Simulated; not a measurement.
# P: elastic runs at many settings, some unsound

Theory: DFT PBE+D3(BJ), scalar-relativistic, plane waves, PAW. Cutoff 420 eV, 20×20×20 k-points (Γ-centred), Fermi-Dirac smearing of 0.15 eV. No spin polarisation.

Relaxed structure:
```xyz
1
Lattice="2.4100 0.0000 0.0000 0.0000 2.4100 0.0000 0.0000 0.0000 2.4100" Properties=species:S:1:pos:R:3 pbc="T T T"
P     0.0000    0.0000    0.0000
```

In a metal, frequencies and elastic constants depend on the k mesh and the smearing, soft modes and shear constants most.

At these settings the run gives the elastic coefficients (GPa; two-point stencil, strain 0.002 and ions relaxed unless stated):
| setting | C11 | C12 | C44 |
| --- | --- | --- | --- |
| reference run | 270.4 | 53.4 | 64.7 |

Question: One thing at a time is changed: strain amplitude 0.05; ions clamped; cutoff 250 eV; k mesh 1×1×1; cutoff 500 eV; k mesh shifted by half a step; occupations cold, width 0.3 eV; at most 4 SCF iterations; strain amplitude 0.02; strain amplitude 0.15. Some runs at doubtful settings were capped at 50 to 100 SCF iterations. What does each run give?

Answer:
```tsv
setting	C11	C12	C44
strain amplitude 0.05	307.6	40.1	68.2
ions clamped	270.4	53.4	64.7
cutoff 250 eV	256.7	53.6	64.9
k mesh 1×1×1	-60854.0	31179.7	38.7
cutoff 500 eV	270.4	53.4	64.7
k mesh shifted by half a step	298.1	36.0	70.9
occupations cold, width 0.3 eV	262.5	58.2	60.5
at most 4 SCF iterations	not converged	–	–
strain amplitude 0.02	279.1	49.5	65.6
strain amplitude 0.15	input refused	–	–
```
The reference run stands for the crystal at ordinary settings. Unsound on purpose: k mesh 1×1×1; at most 4 SCF iterations; strain amplitude 0.15. Below the recommended cutoff: cutoff 250 eV. No effect at these digits: ions clamped; cutoff 500 eV.

This simple cubic form isn't the element's structure at ambient conditions.

Cost: 11 runs of about 21 core-minutes in all, on Intel Xeon Processor @ 2.50GHz (Skylake/Cascade Lake) (shared hosts).